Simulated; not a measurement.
Y2In: all-electron results

```
CELL_PARAMETERS angstrom
5.37000 0.00000 0.00000
-2.68500 4.65056 0.00000
0.00000 0.00000 6.79000
ATOMIC_POSITIONS crystal
Y 0.33333 0.66667 0.75000
Y 0.66667 0.33333 0.25000
Y 0.00000 0.00000 0.00000
Y 0.00000 0.00000 0.50000
In 0.33333 0.66667 0.25000
In 0.66667 0.33333 0.75000
```

Atom numbers follow the list: Y1, Y2, Y3, Y4, In5, In6.

Conventional cell: a = 5.370 Å, b = 5.370 Å, c = 6.790 Å, α = 90.00°, β = 90.00°, γ = 120.00°. Y (atom 1) is surrounded by 5 In at 3.10 to 3.40 Å and 6 Y at 3.53 Å. Y (atom 3) is surrounded by 8 Y at 3.40 to 3.53 Å and 6 In at 3.53 Å. In (atom 5) has 11 Y at 3.10 to 3.53 Å as nearest neighbours.

The cell is COD entry 1539401, as deposited and not checked against the literature; nothing was relaxed.

No spin–orbit coupling, which matters for the heavy atoms here.

Methods: DFT, PBE, all-electron LAPW, scalar-relativistic; DFT, PBE, PAW with the program's default frozen-core files, scalar-relativistic.

For LAPW: a Γ-centred 7×7×5 k mesh, Fermi–Dirac smearing of 0.05 eV, basis error target 1 meV/atom, no spin polarisation. PAW takes a cutoff of 420 eV at this cell. The runs share mesh, smearing and spin set-up. Values come from LAPW unless marked.

```
Stress xx, yy, zz (compression positive)                                                                               : 0.90, 0.90, 0.09 GPa
Pressure at this cell                                                                                                  : 0.63 GPa
Density of states at the Fermi level (0.2 eV bin)                                                                      : 10.02 states/eV per cell
Löwdin charges (with 0.13 e of the cell spilling out of the atomic basis, so their sizes and signs hang on that basis) : Y1 0.44, Y3 0.44, In5 -0.82 e
Volume per atom                                                                                                        : 28.26 Å³
```

Give the computed value. Bader charges (from the PAW run).

Y1 +1.14, Y3 +0.97, In5 -2.11 e.

Give the computed value. Band gap.

none: bands cross the Fermi level, a metal.

Cost: of two timed runs behind this (inputs of 6 atoms), the shorter took 21 s of wall time and the longer 29 s, on 2 threads (processor not recorded). The program was a development build.
